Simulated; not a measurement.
# BePd (Pm-3m): reference runs

Aim: a first look at BePd with PBEsol, on the cell as given and on a disturbed one.

Everything below comes from runs of the program. Logs are shortened: lines on timing, memory, paths and dates and some standing lists are left out, and cuts for length are marked.

### 1 The structure

It takes space group Pm-3m (No. 221, cubic). Conventional cell: a = 2.813 Å, b = 2.813 Å, c = 2.813 Å, α = 90.00°, β = 90.00°, γ = 90.00°. Pd (site symmetry m-3m) has 8 Be at 2.44 Å as nearest neighbours. Around Be (site symmetry m-3m) lie 8 Pd at 2.44 Å.

### 2 Single point, PBEsol

input.yaml

```yaml
crystal:
  lattice:
    - [2.813, 0.0, 0.0]
    - [0.0, 2.813, 0.0]
    - [0.0, 0.0, 2.813]
  atoms:
    - { symbol: Pd, position: [0.5, 0.5, 0.5] }
    - { symbol: Be, position: [0.0, 0.0, 0.0] }
kpoints:
  mp_grid: { grid: [9, 9, 9] }
scf:
  occupations: { method: fermi_dirac, width: 0.05 }
hamiltonian:
  xc: pbesol
  pseudopotentials: { kind: all_electron, lapw: { basis_error: 0.001 } }
output:
  forces: true
  stress: true
  eigenvalues: true
  populations: true
```

Potentials or basis: all-electron LAPW, scalar-relativistic.

The run is started by

```bash
dft run input.yaml --threads 1 --pin off --max-ram 3072MiB --backend cpu --events-out ev --progress --plain --runs-dir out
```

Output:

```text
Warning: RAYON_NUM_THREADS=1 ignored (pool sized by the plan → 1); use --threads N
Pd: projections on atomic orbitals take those of the free atom 1s2 2s2 2p6 3s2 3p6 3d10 4s2 4p6 4d10, of charge +0.00 (hamiltonian.pseudopotentials.projection_atoms)
Be: projections on atomic orbitals take those of the free atom 1s2 2s2, of charge +0.00 (hamiltonian.pseudopotentials.projection_atoms)
LAPW: plane waves up to 8.162 Å⁻¹, error target 1.0e-3 eV per atom; small_component_spin mean_spin; Be in spheres of 1.030 Å, 4 of its electrons in bands, Dirac shells []; Pd in spheres of 1.406 Å, 28 of its electrons in bands, Dirac shells [] (how accurate: hamiltonian.pseudopotentials.lapw.basis_error, Limitations)
Engine: dft, x86_64-unknown-linux-gnu
Pseudopotentials: kind: all_electron
Pseudopotential: Pd, LAPW, valence charge 28, lapw/all_electron/scalar/gaussian/Pd, Koelling and Harmon's equation, gaussian nucleus
Pseudopotential: Be, LAPW, valence charge 4, lapw/all_electron/scalar/gaussian/Be, Koelling and Harmon's equation, gaussian nucleus
Functional definition: PBEsol
  exchange = pbesol_x
  correlation = pbesol_c
Crystal: 2 atoms, lattice volume = 22.259 Å³
Basis set: ecut = 253.78810181773315 eV, 203 PW (Γ), exchange–correlation at level 2
Bands: 20, of which v1, the nominal top of the filled ones, is band 16 counted from 1 (15 counted from 0)
Symmetry: 48 space group operations
Space group: Pm-3m (ITA 221), of the structure as read, at distance tolerance 2.8e-5 Å
k-points: 35 of 729
Non-local potential: Pd, projectors of the file, none
Non-local potential: Be, projectors of the file, none
Initial density: superposition of atomic densities (chi_scale 0.1, normalization cell, long waves kept (reshape's long-wave potential 0.00 eV rms))
Initial wavefunctions: plane waves of lowest kinetic energy (no species holds an atomic orbital)
Functional: x = pbesol(κ = 0.804, μ = 0.12345679012345678), c = pbesol(β = 0.046)
iter 1 solved again at ethr=9.05e-3 eV; its pass at ethr=1.00e-1 eV (dr2=2.90e0 eV) is discarded
SCF iter   1: F=—  HF=-137644.527210 eV  |F-HF|=—  |Δ(HF+E_count)|=         —  Δρ=9.83e-2  dr2=2.90e0  ethr=9.05e-3  ⟨swp⟩=2.0  Hψ=4479  notcnv=0
preconditioner: auto → none  [metal: Δε(μ)=0.099 eV  Ē_g=9.648 eV  σ=0.050 eV  W_gap=0.45  n_scr=6 (ndim 8)  ℏωp=27.3 eV  f_vac=0.000  D(μ)=0.57/eV (n_scr^D=0)  sad-step TF]
SCF iter   2: F=—  HF=-137643.217202 eV  |F-HF|=—  |Δ(HF+E_count)|=    1.31e0  Δρ=3.68e-2  dr2=3.32e-1  ethr=9.05e-3  ⟨swp⟩=3.0  Hψ=2018  notcnv=0
iter 3 solved again at ethr=2.93e-5 eV; its pass at ethr=1.04e-3 eV (dr2=9.38e-3 eV) is discarded
SCF iter   3: F=—  HF=-137641.261572 eV  |F-HF|=—  |Δ(HF+E_count)|=    1.96e0  Δρ=6.53e-3  dr2=9.41e-3  ethr=2.93e-5  ⟨swp⟩=2.0  Hψ=3582  notcnv=0
SCF iter   4: F=—  HF=-137641.243567 eV  |F-HF|=—  |Δ(HF+E_count)|=         —  Δρ=2.57e-3  dr2=1.29e-3  ethr=2.93e-5  ⟨swp⟩=2.0  Hψ=1939  notcnv=0
the basis was enlarged: its passes take 112.6 KiB over the memory plan, 1 of 1 planned eigensolver slots
SCF iter   5: F=—  HF=-137641.242868 eV  |F-HF|=—  |Δ(HF+E_count)|=   6.99e-4  Δρ=6.64e-4  dr2=1.47e-4  ethr=4.02e-6  ⟨swp⟩=2.0  Hψ=1940  notcnv=0
SCF iter   6: F=—  HF=-137641.242785 eV  |F-HF|=—  |Δ(HF+E_count)|=   8.34e-5  Δρ=2.21e-4  dr2=1.67e-5  ethr=4.61e-7  ⟨swp⟩=2.0  Hψ=1938  notcnv=0
SCF iter   7: F=—  HF=-137641.242777 eV  |F-HF|=—  |Δ(HF+E_count)|=   7.85e-6  Δρ=1.08e-5  dr2=3.59e-8  ethr=5.21e-8  ⟨swp⟩=2.0  Hψ=1939  notcnv=0
SCF iter   8: F=-137641.242777 eV  HF=-137641.242777 eV  |F-HF|=2.15e-9  |Δ(HF+E_count)|=   5.54e-8  Δρ=1.36e-6  dr2=5.84e-10  ethr=1.12e-10  ⟨swp⟩=2.7  Hψ=2009  notcnv=0
SCF 1 converged in 8 iterations: F = -137641.242777 eV  dr2 = 5.84e-10
SCF converged after 8 iterations
Free energy (F): -137641.242777 eV
Harris-Foulkes:  -137641.242777 eV  (|F-HF|=2.15e-9)
Internal energy: -137641.235574 eV  (E = F + TS)
E sigma→0 (E₀):  -137641.239175 eV
Entropy (-TS):   -0.007203 eV (-3.602 meV/atom)
Fermi energy:    18.188348 eV
--- Per-component energies (eV) ---
  E_band       = -3405.330855
  E_kinetic    = 143612.797014
  E_xc         = -3932.529793
  E_electrostatic = -277321.502794  (all electrons and nuclei)
  E_smearing   = -0.007203  (= −TS)
  E_closure    = 0.000000  (closes the sum)
  E_atoms      = -137631.570172  (free atoms, spherical and without spin; not in F)
  Σ components = -137641.242777   (vs F -137641.242777, Δ=0.00e0)
  Basis errors (estimates in eV, not in F): energy 1.6e-4 per atom: plane waves 1.1e-4 (8.3e-5 summed), levels above the bands 8.4e-67, relativity 1.3e-8, radial functions 4.8e-5, core shells 2.7e-8; eigenvalues (radial functions only) 4.5e-6; not estimated: angular momenta, meshes, grids; target (lapw.basis_error) 1.0e-3; muffin-tin radii Be 1.030 Å, Pd 1.406 Å
--- Forces (eV/Å), atoms counted from 1 ---
  atom   1  Pd     0.00000000     0.00000000    -0.00000000
  atom   2  Be    -0.00000000     0.00000000     0.00000000
  max |Σ_I F_I| component: 5.53e-31 eV/Å
--- Stress (GPa, compression-positive) ---
       -3.103814       0.000000      -0.000000
        0.000000      -3.103814       0.000000
       -0.000000       0.000000      -3.103814
  P = ⅓ Tr σ = -3.1038 GPa (-31.038 kbar)
--- Band table (eV; the first three rows and the last of 35) ---
  k-point 0: bands = ["-307.6065", "-307.6065", "-307.5925", "-307.5925", "-307.5925", "-81.6689", "-67.2374", "-32.9007", "-32.9007", "-32.9007", "8.4060", "12.4872", "12.4872", "15.7704", "15.7704", "15.7704", "23.4719", "23.4719", "23.4719", "32.3495"]
  k-point 1: bands = ["-307.6065", "-307.6065", "-307.5925", "-307.5925", "-307.5925", "-81.6688", "-67.2358", "-32.9220", "-32.8989", "-32.8989", "8.6419", "12.5408", "12.6093", "15.5426", "15.5426", "15.7868", "22.6108", "23.9167", "23.9167", "31.9552"]
  k-point 2: bands = ["-307.6065", "-307.6065", "-307.5925", "-307.5925", "-307.5925", "-81.6687", "-67.2317", "-32.9757", "-32.8943", "-32.8943", "9.2935", "12.6799", "12.9237", "15.0351", "15.0351", "15.8287", "20.8659", "25.0736", "25.0736", "31.0349"]
  k-point 34: bands = ["-307.6065", "-307.6065", "-307.5925", "-307.5925", "-307.5925", "-81.6677", "-67.1973", "-33.0386", "-33.0381", "-33.0381", "11.7175", "11.8090", "11.8090", "16.6511", "16.6511", "21.6152", "23.0434", "23.2465", "23.2465", "25.6712"]
--- Löwdin populations: 2 sites ---
  site symbol       q [e]
     0     Pd     45.6032
     1     Be      3.3997
  spilling = 0.019941 (of n_electrons = 50.000000)
```

It took 5.8 s on 1 thread of AMD EPYC 7R13 (Zen 3), shared host; peak memory 0.31 GiB.

Results:

* Free energy: -137641.2428 eV
* Pressure: -3.1 GPa
* Band gap on the k mesh: none (metal or under the smearing width)

### 3 Single point, PBEsol (atoms moved at random, drawn with an rms of 0.05 Å)

input.yaml, as its differences from that of step 2:

```diff
@@ -6,4 +6,4 @@
   atoms:
-    - { symbol: Pd, position: [0.5, 0.5, 0.5] }
-    - { symbol: Be, position: [0.0, 0.0, 0.0] }
+    - { symbol: Pd, position: [0.500009, 0.503746, 0.510827] }
+    - { symbol: Be, position: [0.019632, 0.010328, 0.001557] }
 kpoints:
```

Potentials or basis: all-electron LAPW, scalar-relativistic.

The run is started by

```bash
dft run input.yaml --threads 1 --pin off --max-ram 3072MiB --backend cpu --events-out ev --progress --plain --runs-dir out
```

Output:

```text
Warning: RAYON_NUM_THREADS=1 ignored (pool sized by the plan → 1); use --threads N
Pd: projections on atomic orbitals take those of the free atom 1s2 2s2 2p6 3s2 3p6 3d10 4s2 4p6 4d10, of charge +0.00 (hamiltonian.pseudopotentials.projection_atoms)
Be: projections on atomic orbitals take those of the free atom 1s2 2s2, of charge +0.00 (hamiltonian.pseudopotentials.projection_atoms)
LAPW: plane waves up to 8.162 Å⁻¹, error target 1.0e-3 eV per atom; small_component_spin mean_spin; Be in spheres of 0.972 Å, 4 of its electrons in bands, Dirac shells []; Pd in spheres of 1.406 Å, 28 of its electrons in bands, Dirac shells [] (how accurate: hamiltonian.pseudopotentials.lapw.basis_error, Limitations)
[... 7 set-up lines as earlier in the session ...]
Crystal: 2 atoms, lattice volume = 22.259 Å³
Basis set: ecut = 253.7880974045109 eV, 203 PW (Γ), exchange–correlation at level 2
Bands: 20, of which v1, the nominal top of the filled ones, is band 16 counted from 1 (15 counted from 0)
Symmetry: 1 space group operations
Space group: P1 (ITA 1), of the structure as read, at distance tolerance 2.8e-5 Å
k-points: 365 of 729 (time reversal used)
[... 2 set-up lines as earlier in the session ...]
[... 22 lines left out ...]
Fermi energy:    18.188563 eV
--- Per-component energies (eV) ---
  E_band       = -3405.402094
  E_kinetic    = 143612.883295
  E_xc         = -3932.544610
  E_electrostatic = -277321.565563  (all electrons and nuclei)
  E_smearing   = -0.007228  (= −TS)
  E_closure    = 0.000000  (closes the sum)
  E_atoms      = -137631.570172  (free atoms, spherical and without spin; not in F)
  Σ components = -137641.234106   (vs F -137641.234106, Δ=0.00e0)
  Basis errors (estimates in eV, not in F): energy 2.2e-4 per atom: plane waves 1.7e-4 (8.7e-5 summed), levels above the bands 4.4e-67, relativity 1.4e-8, radial functions 4.7e-5, core shells 2.7e-8; eigenvalues (radial functions only) 3.0e-6; not estimated: angular momenta, meshes, grids; target (lapw.basis_error) 1.0e-3; muffin-tin radii Be 0.972 Å, Pd 1.406 Å
--- Forces (eV/Å), atoms counted from 1 ---
  atom   1  Pd     0.23254916     0.07886489    -0.11091502
  atom   2  Be    -0.23254690    -0.07886383     0.11091385
  max |Σ_I F_I| component: 2.26e-6 eV/Å
--- Stress (GPa, compression-positive) ---
       -3.021401       0.114653      -0.161269
        0.114653      -2.790042      -0.054655
       -0.161269      -0.054655      -2.819638
  P = ⅓ Tr σ = -2.8770 GPa (-28.770 kbar)
--- Band table (eV; the first three rows and the last of 365) ---
  k-point 0: bands = ["-307.6086", "-307.6084", "-307.5950", "-307.5943", "-307.5943", "-81.6648", "-67.2400", "-32.9047", "-32.9035", "-32.9025", "8.4071", "12.4802", "12.4817", "15.7609", "15.7662", "15.7680", "23.4774", "23.4800", "23.4985", "32.3146"]
  k-point 1: bands = ["-307.6086", "-307.6084", "-307.5950", "-307.5943", "-307.5943", "-81.6647", "-67.2384", "-32.9250", "-32.9023", "-32.9010", "8.6430", "12.5343", "12.6034", "15.5346", "15.5401", "15.7826", "22.6124", "23.9226", "23.9450", "31.9316"]
  k-point 2: bands = ["-307.6086", "-307.6084", "-307.5950", "-307.5943", "-307.5943", "-81.6646", "-67.2343", "-32.9787", "-32.8977", "-32.8964", "9.2946", "12.6741", "12.9184", "15.0275", "15.0349", "15.8246", "20.8666", "25.0782", "25.0902", "31.0185"]
  k-point 364: bands = ["-307.6086", "-307.6084", "-307.5950", "-307.5943", "-307.5943", "-81.6642", "-67.2233", "-33.0736", "-32.9081", "-32.9075", "11.4274", "12.7811", "13.2310", "13.9235", "15.2816", "15.5779", "18.3015", "26.4814", "27.1560", "30.3467"]
--- Löwdin populations: 2 sites ---
  site symbol       q [e]
     0     Pd     45.6033
     1     Be      3.4001
  spilling = 0.019932 (of n_electrons = 50.000000)
```

Wall time 1.7 min (1 thread of AMD EPYC 7R13 (Zen 3), shared host); peak memory 0.67 GiB.

Results:

```yaml
Free_energy: -137641.2341 eV
Pressure: -2.9 GPa
Largest_force: 0.269 eV/Å
Band_gap_on_the_k_mesh: none (metal or under the smearing width)
```

Forces in eV/Å, atoms in the order of the input:
```
Pd   0.233  0.079 -0.111
Be  -0.233 -0.079  0.111
```
